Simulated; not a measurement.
## HgF$_{2}$: pressure against volume

A database entry relaxed whole under r2SCAN (Fm-3m):

```
Hg F
1.0
     0.00000    2.77386    2.77386
     2.77386    0.00000    2.77386
     2.77386    2.77386    0.00000
Hg F
1 2
Direct
  0.00000 0.00000 0.00000
  0.25000 0.25000 0.25000
  0.75000 0.75000 0.75000
```

The cell was scaled uniformly, its shape held, and the atoms relaxed at each volume with plane-wave PAW DFT (r2SCAN, 500 eV, 10×10×10 Γ-centred mesh, fermi-dirac occupations of width 0.020 eV; no spin, no spin-orbit coupling). One row is withheld.

```tsv
volume (Å³/atom)	energy over the lowest (meV/atom)	pressure (GPa)
13.375	19.0	7.60
13.659	8.1	4.76
13.944	1.9	2.24
14.229	0.0	0.00
14.513	?	?
14.798	6.9	-3.76
15.082	15.0	-5.32
```

Fit the pressures of the other rows to the third-order Birch-Murnaghan form.

With f = [(V₀/V)^(2/3) − 1]/2 and P = 3B₀f(1 + 2f)^(5/2)[1 + 3(B₀′ − 4)f/2], least squares gives V₀ = 14.23 Å³ an atom, B₀ = 105 GPa and B₀′ = 4.9; the rows miss the fit by less than 0.01 GPa. The slope of the energies differs from these pressures by less than 0.05 GPa.

What does the withheld row hold?

The fit gives -1.99 GPa at 14.513 Å³; the run gave -1.99 GPa and 1.8 meV an atom.

Caveats: the shape of the cell was held; 0 K, fixed nuclei; the symmetry was kept, and this need not be the phase that is stable at 0 K; one mesh for all volumes; no dispersion correction, so weakly bound layers stand too far apart; pressure is positive in compression.

Timing: 8 timed runs behind this (inputs of 3 atoms) needed 6.5 to 7.4 s of wall time each (median 6.8 s), on 2 threads of Arm Neoverse V1. Launch command: `dft run input.yaml --threads 2 --pin off --max-ram 5632MiB --backend cpu --events-out ev --progress --plain --runs-dir out`. The hosts were shared, so the times are rough. The program was a development build.
